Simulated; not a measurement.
# NaHg2: properties at the relaxed cell

An exercise on one series of results from a longer session: the logs are not shown, and one member is left open.

Method: DFT PBEsol, scalar-relativistic, plane waves, PAW.

1 further run of the same task is left out (set aside as unsound or not needed).

**The structure to begin with**

It takes space group P6/mmm (No. 191, hexagonal). Conventional cell: a = 5.052 Å, b = 5.052 Å, c = 3.157 Å, α = 90.00°, β = 90.00°, γ = 120.00°. Na (site symmetry 6/mmm) has 2 Na at 3.16 Å and 12 Hg at 3.32 Å in its first shell of neighbours. Hg (site symmetry -6m2) is surrounded by 5 Hg at 2.92 to 3.16 Å and 6 Na at 3.32 Å.

Structure file:

```xyz
3
Lattice="5.0522 0.0000 0.0000 -2.5261 4.3754 0.0000 0.0000 0.0000 3.1567" Properties=species:S:1:pos:R:3 pbc="T T T"
Na    0.0000    0.0000    0.0000
Hg    0.0000    2.9169    1.5784
Hg    2.5261    1.4585    1.5784
```

This cell was relaxed beforehand with the same method: volume 23.26 Å³/atom, gap on the mesh none (metal).

The first run:

input.yaml reads:

```yaml
crystal:
  lattice:
    - [5.0522355993, 0.0, 0.0]
    - [-2.5261177997, 4.3753643749, 0.0]
    - [0.0, 0.0, 3.1567360828]
  atoms:
    - { symbol: Na, position: [0.0, 0.0, 0.0] }
    - { symbol: Hg, position: [0.3333333333, 0.6666666667, 0.5] }
    - { symbol: Hg, position: [0.6666666667, 0.3333333333, 0.5] }
basis:
  ecutwfc: 420
kpoints:
  mp_grid: { grid: [12, 12, 14] }
  band_path:
    path:
      - [[0.0, 0.0, 0.0], [0.5, 0.0, 0.0], [0.33333333, 0.33333333, 0.0], [0.0, 0.0, 0.0], [0.0, 0.0, 0.5], [0.5, 0.0, 0.5], [0.33333333, 0.33333333, 0.5], [0.0, 0.0, 0.5]]
      - [[0.5, 0.0, 0.5], [0.5, 0.0, 0.0]]
      - [[0.33333333, 0.33333333, 0.5], [0.33333333, 0.33333333, 0.0]]
    npoints: 14
hamiltonian:
  xc: pbesol
scf:
  occupations: { method: gaussian, width: 0.1 }
  n_extra_bands: 7
output:
  forces: true
  stress: true
  eigenvalues: true
  populations: true
  dos: { projected: true, de: 0.02, nscf_kmesh: { grid: [18, 18, 21] } }
  bader: true
  write_density: true
  write_potential: true
  elf: true
  volumetric_format: npy
```

Launch:

```bash
$ dft run input.yaml --threads 1 --pin off --max-ram 2560MiB --backend cpu --events-out ev --progress --plain --runs-dir out
```

Among the steps run: Bands, states and charges; Back to the database's cell; The cell scaled to 0.97 of its volume; Point at V/V0 = 1.03; Volume × 0.94; The cell scaled to 1.06 of its volume; The cell scaled to 0.91 of its volume; Point at V/V0 = 1.10; Volume × 0.88.

One of the session's tables, all rows but one given; the rest of the session is left out.

It belongs to the step «Equation of state». 

| volume (Å³/atom) | energy above the lowest point (meV/atom) | pressure (GPa) |
| --- | --- | --- |
| 20.469 | 47.2 | 6.33 |
| 21.167 | 24.5 | 4.21 |
| 21.865 | 10.1 | 2.52 |
| 22.562 | 2.4 | 1.14 |
| 23.260 | 0.0 | 0.00 |
| 23.958 | 2.1 | -0.92 |
| 24.656 | ? | ? |
| 25.586 | 18.6 | -2.23 |

**Question.** Estimate the row for volume (Å³/atom) = 24.656.

Worked estimate for «energy above the lowest point (meV/atom)». A straight line through the neighbours (23.958, 2.1) and (25.586, 18.6) gives 2.1 + (18.6 − 2.1) × (24.656 − 23.958) / (25.586 − 23.958) = 9.2; a parabola fitted to 3 rows on both sides gives 7.2.

The run gave: energy above the lowest point (meV/atom): 7.6; pressure (GPa): -1.55. In «energy above the lowest point (meV/atom)» the line misses by +1.6 and the parabola by -0.4.

Wall time of the runs with 3 atoms in the input, where recorded: PBEsol single point (2 runs), 32 s to 1.8 min each on one thread of Arm Neoverse N1; PBEsol fixed-volume relaxation (7 runs), 75 s to 1.9 min each on one thread of Arm Neoverse N1; PBEsol cell relaxation, 84 s on one thread of Arm Neoverse V1. Each time covers all that its run computed. The hosts were shared, so the times are rough. The program was a development build.
